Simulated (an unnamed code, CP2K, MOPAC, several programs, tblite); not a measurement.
Energy against volume for KCNO (Ima2) from a database structure, at fixed shape and fractional coordinates, computed by several methods (PBE and r2SCAN, where shown, with plane waves in the unnamed code); the cell shown is that of r2SCAN. With free coordinates or axes held, a curve is too stiff, and on another method's shape its minimum isn't the method's own volume. The symmetry is Ima2 (No. 46, orthorhombic); a = 6.934 Å, b = 6.030 Å, c = 6.095 Å in the conventional setting, 15.93 Å³ an atom. K is surrounded by 4 O at 2.90–2.94 Å and 4 N at 2.90–2.91 Å; C is surrounded by 1 N at 1.19 Å and 1 O at 1.22 Å; N is surrounded by 1 C at 1.19 Å and 4 K at 2.90–2.91 Å; O is surrounded by 1 C at 1.22 Å and 4 K at 2.90–2.94 Å. Calculated for a static, non-magnetic cell. Energies count from each curve's lowest point; fits are third-order Birch-Murnaghan.

```cif
data_structure
_symmetry_space_group_name_H-M 'P 1'
_symmetry_Int_Tables_number 1
_cell_length_a 5.5134
_cell_length_b 5.5134
_cell_length_c 5.5134
_cell_angle_alpha 102.069
_cell_angle_beta 113.702
_cell_angle_gamma 112.888
_cell_volume 127.42
loop_
_atom_site_label
_atom_site_type_symbol
_atom_site_fract_x
_atom_site_fract_y
_atom_site_fract_z
_atom_site_occupancy
K1 K 0.25331 0.25331 0.00000 1
K2 K 0.25331 0.75331 0.50000 1
C1 C 0.74526 0.49802 0.74724 1
C2 C 0.75078 0.99802 0.25276 1
N1 N 0.46847 0.35892 0.60955 1
N2 N 0.74937 0.85892 0.39045 1
O1 O 0.02937 0.63976 0.88961 1
O2 O 0.75015 0.13976 0.11039 1
```

GFN2-xTB (tblite), on the shape of the cell shown, as a cluster of 128 atoms at the zone centre:
```
V (Å³/atom)  E (meV/atom)
     14.017         96.54
     14.972         26.55
     15.928          0.00
     16.884          3.27
     17.839         35.29
```
This method gives a far smaller gap than DFT, or none.
The points scatter about a smooth fit, so no fit is quoted.

PBE, on the shape of its own relaxed cell:
```csv
V (Å³/atom),E (meV/atom)
16.103,17.11
16.617,4.09
17.131,0.00
17.645,3.63
18.159,13.93
```
V₀ = 17.13 Å³ an atom and B₀ = 80 GPa.

PM7 (MOPAC), on the shape of the cell shown, as a cluster of 128 atoms at the zone centre:

| V (Å³/atom) | E (meV/atom) |
| --- | --- |
| 14.017 | 206.16 |
| 14.972 | 78.53 |
| 15.928 | 15.87 |
| 16.884 | 0.00 |
| 17.839 | 25.75 |

The points scatter about a smooth fit, so no fit is quoted.

PBE/SZV (CP2K), on the shape of the cell shown:
```csv
V (Å³/atom),E (meV/atom)
14.017,454.03
14.972,261.42
15.928,130.30
16.884,46.68
17.839,0.00
```
The lowest point is an end point, so the minimum isn't bracketed.

light PBE (260 eV, its own mesh), on the shape of the cell shown:
```csv
V (Å³/atom),E (meV/atom)
14.654,81.47
15.291,21.82
15.928,7.06
16.565,0.00
17.202,16.32
17.839,29.13
```
The points scatter about a smooth fit, as a low cutoff and a light mesh can make them, so no fit is quoted.

Wall times: PBE single point in the unnamed code (11 runs, 8 atoms), 0.46 to 5.2 s each on 2 threads. They ran on Intel Xeon 6975P-C (Granite Rapids). Each time covers all that its run computed. The hosts were shared with other jobs. The unnamed code was a development build.
